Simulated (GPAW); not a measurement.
The system is MgS3.

```
CELL_PARAMETERS angstrom
4.23063 0.00000 0.00000
0.00000 4.83045 0.00000
0.00000 0.00000 3.66443
ATOMIC_POSITIONS crystal
S 0.50000 0.50000 0.65472
S 0.00000 0.00000 0.34525
S 0.50000 0.00000 0.55686
Mg 0.00000 0.50000 0.10984
```

The cell comes from a database or a generator and needn't be the stable form of this composition.

| Item | Value |
| --- | --- |
| Program | GPAW 26.7.0 |
| Task | single point |
| Functional | PBEsol |
| Potentials or basis | PAW data sets generated in the run's folder for this functional |
| Cutoff | 800 eV |
| Basis | pw |
| k mesh | 6 × 6 × 7 |
| Occupations | fermi-dirac, width 0.05 eV |
| Spin | no spin polarisation |

On this cell: pressure -1.8 GPa; largest force 0.060 eV/Å; band gap on the k mesh none (metal or under the smearing width).

The same run follows on a disturbed copy (atoms moved at random, drawn with an rms of 0.05 Å):

```
S Mg
1.0
     4.23063    0.00000    0.00000
     0.00000    4.83045    0.00000
     0.00000    0.00000    3.66443
S Mg
3 1
Cartesian
  2.1281 2.4633 2.3374
  -0.0188 0.0570 1.2737
  2.1127 0.0028 2.0503
  -0.0269 2.3952 0.4042
```

Task: What does the disturbed cell give?

Result: The energy (extrapolated to zero smearing) moves by +7.5 meV/atom; pressure -1.6 GPa; largest force 0.553 eV/Å; band gap on the k mesh none (metal or under the smearing width).

Forces on the atoms (eV/Å):
```
S   -0.100 -0.086  0.221
S    0.070 -0.548  0.010
S    0.011  0.284 -0.116
Mg   0.019  0.350 -0.115
```

Stress tensor (GPa, compression positive):
```
-2.29 -0.02  0.00
-0.02 -1.25 -0.29
 0.00 -0.29 -1.34
```

Run times: of two timed runs behind this (PBEsol single point; inputs of 4 atoms), the shorter took 1.7 min of wall time and the longer 3.2 min, on one thread of Arm Neoverse V1. The hosts were shared with other jobs.
